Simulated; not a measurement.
Calculated electric field gradients for BiHSe2O6

The cell is a Materials Project structure (computed, not necessarily an observed phase), atoms as given.

```yaml
crystal:
  lattice:
    - [2.85731, -3.63357, 0.00000]
    - [2.85731, 3.63357, 0.00000]
    - [-0.05795, 0.00000, 16.45441]
  atoms:
    - { symbol: Bi, position: [0.99833, 0.44216, 0.91141] }
    - { symbol: Bi, position: [0.44216, 0.99833, 0.41141] }
    - { symbol: H, position: [0.17547, 0.25363, 0.12611] }
    - { symbol: H, position: [0.25363, 0.17547, 0.62611] }
    - { symbol: Se, position: [0.47518, 0.99033, 0.06255] }
    - { symbol: Se, position: [0.99033, 0.47518, 0.56255] }
    - { symbol: Se, position: [0.61418, 0.85136, 0.79477] }
    - { symbol: Se, position: [0.85136, 0.61418, 0.29476] }
    - { symbol: O, position: [0.15816, 0.85104, 0.00882] }
    - { symbol: O, position: [0.85104, 0.15816, 0.50882] }
    - { symbol: O, position: [0.62771, 0.31866, 0.01434] }
    - { symbol: O, position: [0.31866, 0.62771, 0.51434] }
    - { symbol: O, position: [0.31427, 0.14249, 0.14887] }
    - { symbol: O, position: [0.14249, 0.31427, 0.64887] }
    - { symbol: O, position: [0.23673, 0.73471, 0.80367] }
    - { symbol: O, position: [0.73471, 0.23673, 0.30367] }
    - { symbol: O, position: [0.72905, 0.76871, 0.89355] }
    - { symbol: O, position: [0.76871, 0.72905, 0.39355] }
    - { symbol: O, position: [0.66692, 0.23073, 0.81209] }
    - { symbol: O, position: [0.23073, 0.66692, 0.31209] }
```

Atoms are numbered from 1 in the order listed; like atoms form one site, named after its first atom.

All values are calculated (DFT, PBE, plane waves and PAW, scalar-relativistic, 420 eV cutoff, Γ-centred 5×5×2 k-points, Fermi–Dirac smearing 0.02 eV), not measured.

Conventions: |V_zz| ≥ |V_yy| ≥ |V_xx|, η = (V_xx − V_yy)/V_zz, C_Q = eQV_zz/h. Directions are in the Cartesian axes of the cell vectors above, for the atom listed; none is given where the gradient is under 0.02 or η is above 0.95.

```tsv
site	first atom	first shell	V_zz (10²¹ V/m²)	η	direction of V_zz (x, y, z)
Bi	1	5 O at 2.19–2.45 Å	-32.5	0.19	-0.09 0.89 -0.46
H	3	1 O at 0.99 Å	3.89	0.11	-0.08 0.93 -0.37
Se5	5	3 O at 1.70–1.82 Å	-34.8	0.40	-0.02 0.92 -0.40
Se7	7	3 O at 1.71–1.78 Å	-32.6	0.22	-0.12 0.62 0.77
O9	9	1 Se at 1.70 Å; also 1 Bi at 2.45 Å	14.00	0.24	0.78 -0.31 0.54
O11	11	1 Se at 1.71 Å; also 1 Bi at 2.38 Å	13.83	0.28	0.81 0.30 -0.51
O13	13	1 H at 0.99 Å, 1 Se at 1.82 Å, angle 106°	-15.10	0.85	1.00 0.07 -0.03
O15	15	1 Se at 1.71 Å; also 1 Bi at 2.35 Å	13.49	0.51	0.85 -0.49 -0.19
O17	17	1 Se at 1.78 Å, 1 Bi at 2.19 Å, angle 121°; also 1 Bi at 3.08 Å	13.16	0.60	0.03 -0.53 0.85
O19	19	1 Se at 1.74 Å, 1 Bi at 2.29 Å, angle 118°	13.26	0.55	0.76 0.59 0.29
```

At O9, O11 and O15 V_zz points along its bond to Se (within 8°) in each case. At O17 and O19 V_zz points along the shorter of its two bonds, to Se (within 10°) in each case. At H V_zz points along its bond to O (within 1°).

The largest force is 0.3 eV/Å, so the atoms aren't at the calculated equilibrium and relaxing them would move these values. Spin–orbit coupling is left out, which by the program's warning shifts gradients at and beside heavy atoms such as Bi by some per cent, and by up to a factor of two.

The run took 85 s of wall time (85 s of CPU time) and 0.79 GiB at its peak, on 1 thread of Arm Neoverse V2 (aarch64; 8 cores open to the job, memory cap 2.5 GiB, no GPU), a shared host with a load of 0.4 a core.
